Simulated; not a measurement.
# TiSe2 (P-3m1): electric field gradients with LDA

Aim: the electric field gradients of TiSe2 with LDA.

The COD entry that gives the cell may itself be a prediction, so a difference from it is no test against experiment.

All numbers are computed with an electronic-structure code; they aren't measurements. Logs are shortened: lines on timing, memory, paths and dates and some standing lists are left out, and cuts for length are marked.

### Step 1. The crystal as given

The structure is trigonal, space group P-3m1 (No. 164). The conventional cell has a = 3.536 Å, b = 3.536 Å, c = 6.004 Å, α = 90.00°, β = 90.00°, γ = 120.00°. Around Se (site symmetry 3m) lie 3 Ti at 2.55 Å. Ti (site symmetry -3m) has 6 Se at 2.55 Å as nearest neighbours.

### Step 2. Electric field gradients, LDA

The input, input.yaml:

```yaml
crystal:
  lattice:
    - [3.536, 0.0, 0.0]
    - [-1.768, 3.0622658278, 0.0]
    - [0.0, 0.0, 6.004]
  atoms:
    - { symbol: Se, position: [0.6666666667, 0.3333333333, 0.7448] }
    - { symbol: Se, position: [0.3333333333, 0.6666666667, 0.2552] }
    - { symbol: Ti, position: [0.0, 0.0, 0.0] }
hamiltonian:
  xc: lda
  pseudopotentials: { kind: paw }
kpoints:
  mp_grid: { grid: [9, 9, 5] }
scf:
  occupations: { method: gaussian, width: 0.05 }
output:
  forces: true
  stress: true
  eigenvalues: true
  efg: {}
```

Potentials or basis: built-in PAW.

On the command line:

```sh
dft run input.yaml --threads 2 --pin off --max-ram 5632MiB --backend cpu --events-out ev --progress --plain --runs-dir out
```

The program printed:

```text
Warning: RAYON_NUM_THREADS=2 ignored (pool sized by the plan → 2); use --threads N
Engine: dft, aarch64-unknown-linux-gnu
Pseudopotentials: kind: paw
Pseudopotential: Se, paw, valence charge 16, recommended cutoff 420 eV (normal), Se.paw
Pseudopotential: Ti, paw, valence charge 12, recommended cutoff 420 eV (normal), Ti.paw
Functional definition: SPW92
  exchange = slater_x
  correlation = pw_c
Crystal: 3 atoms, lattice volume = 65.012 Å³
Basis set: ecut = 420 eV, 1287 PW (Γ)
Bands: 27, of which v1, the nominal top of the filled ones, is band 22 counted from 1 (21 counted from 0)
Symmetry: 12 space group operations
Space group: P-3m1 (ITA 164), of the structure as read, at distance tolerance 4.0e-5 Å
k-points: 50 of 405
Non-local potential: Se, projectors of the file, l = 0: 2, l = 1: 2, l = 2: 3, l = 3: 1
Non-local potential: Ti, projectors of the file, l = 0: 3, l = 1: 2, l = 2: 3, l = 3: 1
PAW form: soft (Blöchl's): semilocal exchange-correlation on the pseudo side does not see the compensation charge
PAW frozen core: Se, regenerated for the run's functional, and the local potential with it (the file was generated under x = pbe(κ = 0.804, μ = 0.2195149727645171), c = pbe(β = 0.06672455060314922))
PAW frozen core: Ti, regenerated for the run's functional, and the local potential with it (the file was generated under x = pbe(κ = 0.804, μ = 0.2195149727645171), c = pbe(β = 0.06672455060314922))
PAW one-centre angular grid: Se, 590 points (default); XC on 64 Gauss nodes
PAW one-centre angular grid: Ti, 590 points (default); XC on 64 Gauss nodes
Initial density: superposition of atomic densities (neutral atoms: chi_scale 0, normalization atom), corrected by the library's trained network
Initial wavefunctions: pseudopotential atomic-orbital guess
Functional: x = slater, c = lda
SCF iter   1: F=—  HF=-13220.236910 eV  |F-HF|=—  |Δ(HF+E_count)|=         —  Δρ=4.95e-3  dr2=7.19e-3  ethr=1.77e-3  ⟨swp⟩=5.7  Hψ=5074  notcnv=0
preconditioner: auto → LDOS  [metal: Δε(μ)=0.054 eV  Ē_g=7.155 eV  σ=0.050 eV  W_gap=0.47  n_scr=22 (ndim 8)  ℏωp=18.4 eV  f_vac=0.032  D(μ)=0.99/eV (n_scr^D=2)  β→1.0]
SCF iter   2: F=—  HF=-13220.237742 eV  |F-HF|=—  |Δ(HF+E_count)|=   8.33e-4  Δρ=3.49e-3  dr2=1.27e-2  ethr=1.64e-5  ⟨swp⟩=2.0  Hψ=3055  notcnv=0  defer=43
SCF iter   3: F=—  HF=-13220.236527 eV  |F-HF|=—  |Δ(HF+E_count)|=   1.21e-3  Δρ=1.94e-3  dr2=4.47e-3  ethr=1.64e-5  ⟨swp⟩=2.0  Hψ=2061  notcnv=0  defer=43
SCF iter   4: F=—  HF=-13220.236048 eV  |F-HF|=—  |Δ(HF+E_count)|=   4.80e-4  Δρ=5.66e-4  dr2=2.89e-4  ethr=1.02e-5  ⟨swp⟩=1.8  Hψ=1362  notcnv=0  defer=43
SCF iter   5: F=—  HF=-13220.235996 eV  |F-HF|=—  |Δ(HF+E_count)|=   5.16e-5  Δρ=1.29e-4  dr2=1.81e-5  ethr=6.56e-7  ⟨swp⟩=2.5  Hψ=1967  notcnv=0  defer=43
SCF iter   6: F=—  HF=-13220.235992 eV  |F-HF|=—  |Δ(HF+E_count)|=   3.87e-6  Δρ=2.35e-5  dr2=4.72e-7  ethr=4.12e-8  ⟨swp⟩=2.0  Hψ=1447  notcnv=0  defer=43
SCF iter   7: F=-13220.235992 eV  HF=-13220.235992 eV  |F-HF|=9.91e-10  |Δ(HF+E_count)|=   6.85e-8  Δρ=1.97e-6  dr2=2.31e-9  ethr=2.27e-10  ⟨swp⟩=6.7  Hψ=5735  notcnv=0
SCF 1 converged in 7 iterations: F = -13220.235992 eV  dr2 = 2.31e-9
SCF converged after 7 iterations
Free energy (F): -13220.235992 eV
Harris-Foulkes:  -13220.235992 eV  (|F-HF|=9.91e-10)
Internal energy: -13220.234746 eV  (E = F + TS)
E sigma→0 (E₀):  -13220.235369 eV
Entropy (-TS):   -0.001246 eV (-0.415 meV/atom)
Fermi energy:    9.328859 eV
--- Per-component energies (eV) ---
  E_band       = -936.521411
  E_kinetic    = 509.870214
  E_local      = -5799.907066  (includes V_loc(G=0)·N_el)
  E_nonlocal   = -1167.756217
  E_hartree    = 2791.902722
  E_xc         = -304.619756
  E_vxc        = -319.606331  (∫ρ·V_xc dr)
  E_paw        = -4651.837382  (= ΣΔE_a)
  E_vpaw       = 257.072558  (= ΣTr[D̂ρ^β])
  E_aug_tail   = -0.001120  (compensation charges beyond the density's cutoff)
  E_ewald      = -4602.646816
  E_core_change = 4.760675  (= ΣΔE_core)
  E_smearing   = -0.001246  (= −TS)
  E_closure    = 0.000000  (closes the sum)
  Σ components = -13220.235992   (vs F -13220.235992, Δ=0.00e0)
--- Forces (eV/Å), atoms counted from 1 ---
  atom   1  Se     0.00000000     0.00000000     0.28291776
  atom   2  Se    -0.00000000    -0.00000000    -0.28291776
  atom   3  Ti     0.00000000     0.00000000     0.00000000
  max |Σ_I F_I| component: 4.63e-18 eV/Å
--- Stress (GPa, compression-positive) ---
       -5.156566      -0.000000      -0.000000
        0.000000      -5.156566      -0.000000
       -0.000000      -0.000000      -4.070838
  P = ⅓ Tr σ = -4.7947 GPa (-47.947 kbar)
--- PAW observables at the nuclei: V_zz in 10²¹ V/m², potentials from the cell's mean, atoms counted from 1 ---
  atom   1  Se V_zz =    -2.239595   η = 0.0000   by run symmetry: allowed
            electrostatic potential = -4711.146022 V   contact ρ = none
  atom   2  Se V_zz =    -2.239595   η = 0.0000   by run symmetry: allowed
            electrostatic potential = -4711.146022 V   contact ρ = none
  atom   3  Ti V_zz =    -2.550817   η = 0.0000   by run symmetry: allowed
            electrostatic potential = -2526.522692 V   contact ρ = none
--- Band table (eV; the first three rows and the last of 50) ---
  k-point 0: bands = ["-47.6412", "-38.1164", "-38.1164", "-38.1163", "-38.1163", "-38.1085", "-38.1085", "-38.1079", "-38.1079", "-38.1041", "-38.1036", "-24.1813", "-24.1662", "-24.1662", "-4.6365", "-3.2115", "3.9855", "7.0513", "7.0513", "9.5531", "9.7691", "9.7691", "9.8403", "9.8403", "9.9375", "12.6753", "12.6753"]
  k-point 1: bands = ["-47.6412", "-38.1166", "-38.1166", "-38.1161", "-38.1161", "-38.1085", "-38.1085", "-38.1080", "-38.1080", "-38.1040", "-38.1037", "-24.1813", "-24.1662", "-24.1662", "-4.5418", "-3.3699", "4.3578", "7.0701", "7.0701", "8.5180", "9.7478", "9.7478", "9.7769", "9.7769", "10.3465", "12.7902", "12.7902"]
  k-point 2: bands = ["-47.6412", "-38.1167", "-38.1167", "-38.1160", "-38.1160", "-38.1084", "-38.1084", "-38.1080", "-38.1080", "-38.1039", "-38.1038", "-24.1813", "-24.1662", "-24.1662", "-4.3072", "-3.7018", "5.2773", "7.1017", "7.1017", "7.1112", "9.6377", "9.6377", "9.7566", "9.7566", "10.5056", "12.9735", "12.9735"]
  k-point 49: bands = ["-47.6327", "-38.1161", "-38.1156", "-38.1156", "-38.1147", "-38.1084", "-38.1084", "-38.1083", "-38.1080", "-38.1028", "-38.1028", "-24.2303", "-24.2303", "-24.1574", "-2.8878", "-2.8878", "5.1019", "5.1019", "5.4725", "6.3323", "7.2482", "7.2482", "10.3991", "10.5879", "10.5879", "12.6831", "12.6831"]
```

Run time: 3 s. Hardware: 2 threads of Arm Neoverse V1, shared host; peak memory 0.41 GiB.

Results:

```yaml
Free_energy: -13220.2360 eV
Pressure: -4.8 GPa
Largest_force: 0.283 eV/Å
Band_gap_on_the_k_mesh: none (metal or under the smearing width)
```

Forces in eV/Å, atoms in the order of the input:
```
Se   0.000  0.000  0.283
Se   0.000  0.000 -0.283
Ti   0.000  0.000  0.000
```

Stress tensor (GPa, compression positive):
```
-5.16  0.00  0.00
 0.00 -5.16  0.00
 0.00  0.00 -4.07
```

Caveat: the PAW data sets come from PBE, with cores solved anew for the run's functional, which leaves a small shift of forces and pressure.
